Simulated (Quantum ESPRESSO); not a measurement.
Runs of Quantum ESPRESSO 7.5 on CuO (Tenorite). Symmetry: Cc, No. 9, monoclinic system. The conventional cell has a = 4.689 Å, b = 3.427 Å, c = 5.132 Å, α = 90.00°, β = 99.65°, γ = 90.00°. Cu (site symmetry 1) has 4 O at 1.91 to 2.02 Å as nearest neighbours. O (site symmetry 1) has 4 Cu at 1.91 to 2.02 Å as nearest neighbours. 

```csv
task,level,potentials or basis,cell,k mesh,cutoff (eV),gap on the mesh (eV),pressure (GPa),V0 of scaled cells (Å³/atom),B0 (GPa),largest force (eV/Å)
equation of state,PBE,SSSP 1.3 efficiency PBE,as given,10 × 10 × 5,748,-,-,(a),162,-
single point,PBE,SSSP 1.3 efficiency PBE,as given,10 × 10 × 5,748,none,5.4,-,-,0.77
single point,PBE,SSSP 1.3 efficiency PBE,"atoms moved at random, drawn with an rms of 0.05 Å",10 × 10 × 5,748,none,6.3,-,-,1.61
equation of state,PBEsol,GBRV 1.5 PBEsol,as given,7 × 7 × 4,762,-,-,10.07,(b),-
```

Alike in all rows: no spin polarisation; smearing fermi-dirac 0.05 eV.

Problem. Fill in the values left out.

Solution. (a) 10.51; (b) 185.

Caveats: the run has no spin polarisation; the cell was scaled at fixed shape and fractional positions, which overstates the stiffness of a crystal with free parameters, most of all of layers and chains (some runs); semilocal functionals often make such compounds metallic where correlation or magnetic order opens a gap, which also shifts bond lengths (some runs).

A gap of «none» marks a metal or a gap under the smearing width.

Wall time of the runs with 4 atoms in the input: PBE single point (2 runs), 1.9 to 3.2 min each on 2 MPI ranks of AMD EPYC (Zen 3); PBEsol equation of state, 9.9 min on one thread of Arm Neoverse V1; PBE equation of state, 13 min on 2 MPI ranks of AMD EPYC (Zen 3). Launch command of the longest: `OMP_NUM_THREADS=1 mpirun -n 2 pw.x -nk 2 -in pw.in > pw.out`. Each time covers all that its run computed. The hosts were shared, so the times are rough.
